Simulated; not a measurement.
## PdPt: the effect of target pressure

PdPt:

```
Pt Pd
1.0
     1.38340    0.79871    4.56037
    -1.38340    0.79871    4.56037
     0.00000   -1.59741    4.56037
Pt Pd
1 1
Direct
  0.50000 0.50000 0.50000
  0.00000 0.00000 0.00000
```

The cell comes from a database or a generator and needn't be the stable form of this composition.

Alike in all runs:

| Quantity | Value |
| --- | --- |
| Program | unnamed code |
| Task | relaxation of cell and atoms |
| Functional | PBEsol |
| Potentials or basis | built-in PAW |
| Cutoff | 420 eV (not typed: the program's choice for these potentials) |
| k mesh | 11 × 11 × 11 |
| Occupations | fermi-dirac, width 0.05 eV |
| Spin | no spin polarisation |

Each run relaxes the cell or the atoms first.

```csv
target pressure,relaxed volume (Å³/atom)
0 GPa,14.74
2 GPa,14.62
5 GPa,14.46
10 GPa,14.21
20 GPa,?
30 GPa,13.42
```

Problem. What does the run with target pressure 20 GPa give?

Solution. Relaxed volume 13.78 Å³/atom.

Worked out: In Murnaghan's law V^(-B') rises as a straight line in P. The other rows fit best with B' = 5.1, V0 = 14.74 Å³/atom and B0 = 250 GPa, which gives 13.78 Å³/atom at 20 GPa, against the run's 13.78.

Caveats: the plane-wave basis is chosen anew once the cell has moved, so the energies of steps on either side of that aren't comparable; the PAW data sets come from PBE, with cores solved anew for the run's functional, which leaves a small shift of forces and pressure.

Cost: 6 timed runs behind this (PBEsol cell relaxation; inputs of 2 atoms) needed 5.7 to 7.1 s of wall time each (median 6.5 s), on 2 threads of AMD EPYC 9R45 (Zen 5). Launch command: `dft run input.yaml --threads 2 --pin off --max-ram 5632MiB --backend cpu --events-out ev --progress --plain --runs-dir out`. The hosts were shared, so the times are rough. The program was a development build.
